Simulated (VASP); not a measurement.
Input of a VASP 6.6.1 run:

INCAR

```
SYSTEM = TlCl
ALGO = Normal
EDIFF = 1E-6
EDIFFG = -0.005
ENCUT = 600
GGA = PS
IBRION = 2
ISIF = 3
ISMEAR = 0
LASPH = .True.
LCHARG = .False.
LREAL = .False.
LWAVE = .False.
NELM = 80
NSW = 100
PREC = Accurate
SIGMA = 0.02
```

File KPOINTS:

```
k-points
0
Gamma
  8 8 8
  0 0 0
```

Contents of POSCAR:

```
TlCl
1.0
    0.0000000000      3.2195507644      3.2195507644
    3.2195507644      0.0000000000      3.2195507644
    3.2195507644      3.2195507644      0.0000000000
Tl Cl
1 1
Direct
    0.0000000000      0.0000000000      0.0000000000
    0.5000000000      0.5000000000      0.5000000000
```

Potentials or basis: VASP PAW PBE potentials, release 64 (Tl_d, Cl).

The run is started by

```console
$ cat potpaw_PBE.64/Tl_d/POTCAR potpaw_PBE.64/Cl/POTCAR > POTCAR
$ mpirun -np 1 vasp_std > vasp.out
```

(1) What does it give for the space group after relaxing (to 0.05 Å)?

(2) Predict the relaxed volume.

Results:

(1) Fm-3m (No. 225).

(2) 31.74 Å³/atom.

Caveat: the PAW data sets were made with another functional, which shifts forces and pressure a little.

The PBEsol cell relaxation behind this (2 atoms in its input) took 61 s of wall time on one MPI rank of Intel Xeon Platinum 8559C (Emerald Rapids). The host was shared, so the time is rough.
